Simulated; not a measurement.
## Convergence of AlCu₃ with the occupation rule

All numbers below come from DFT PBE, scalar-relativistic, plane waves, PAW.

```
Al Cu
1.0
     4.17251    0.00000    0.00000
     0.00000    5.10702    0.00000
     0.00000    0.00000    4.51172
Al Cu
2 6
Cartesian
  0.0000 0.0000 2.9827
  2.0863 2.5535 1.5290
  0.0000 2.5535 2.9898
  2.0863 0.0000 1.5219
  0.0000 1.2816 0.7222
  0.0000 3.8255 0.7222
  2.0863 1.2720 3.7895
  2.0863 3.8351 3.7895
```

* plane-wave cutoff: 420 eV
* Γ-centred k-mesh: 8×8×8
* spin treatment: unpolarised

The atoms stay fixed while the occupation rule is varied. ΔE is the energy extrapolated to zero smearing, less that of the reference run (8×8×8 Γ-centred mesh, Gaussian smearing 0.1 eV). The cell isn't necessarily relaxed at this level. Pressure is positive in compression.

```tsv
rule, width (eV)	ΔE (meV/atom)	ΔF, free energy (meV/atom)	P (GPa)	largest change of a force component (eV/Å)
Gaussian 0.1	0.00	0.00	5.79	0.000
Gaussian 0.05	0.04	0.64	5.78	0.003
Gaussian 0.2	-0.09	-2.37	5.80	0.003
Gaussian 0.3	-0.17	-6.22	5.84	0.004
Fermi–Dirac 0.02	?	?	?	?
Fermi–Dirac 0.2	-0.45	-19.2	5.96	0.013
Fermi–Dirac 0.3	?	?	?	?
Methfessel–Paxton 0.05	0.06	0.87	5.79	0.006
cold 0.02	0.08	0.89	5.80	0.008
cold 0.2	?	?	?	?
cold 0.3	-0.25	0.60	5.78	0.007
cold 0.5	-0.53	1.04	5.76	0.003
tetrahedron	?	?	?	?
```

Fill in the withheld rows.

The withheld rows:

```
rule, width (eV)  ΔE (meV/atom)  ΔF, free energy (meV/atom) P (GPa) largest change of a force component (eV/Å)
Fermi–Dirac 0.02           0.04                        0.63     5.79                                       0.003
 Fermi–Dirac 0.3          -0.40                       -43.5     6.21                                       0.026
        cold 0.2          -0.11                        0.64     5.78                                       0.005
     tetrahedron          -0.21                        0.61     5.67                                       0.027
```

Run times: 13 timed runs behind this (PBE single point; inputs of 8 atoms) took 40 to 49 s of wall time each (median 45 s), on 2 threads of Intel Xeon at 2.5 GHz (Skylake/Cascade Lake) or Intel Xeon at 2.7 GHz. Launch command: `dft run input.yaml --threads 2 --pin off --max-ram 5120MiB --backend cpu --events-out ev --progress --plain --runs-dir out`. The hosts were shared with other jobs. The program was a development build.
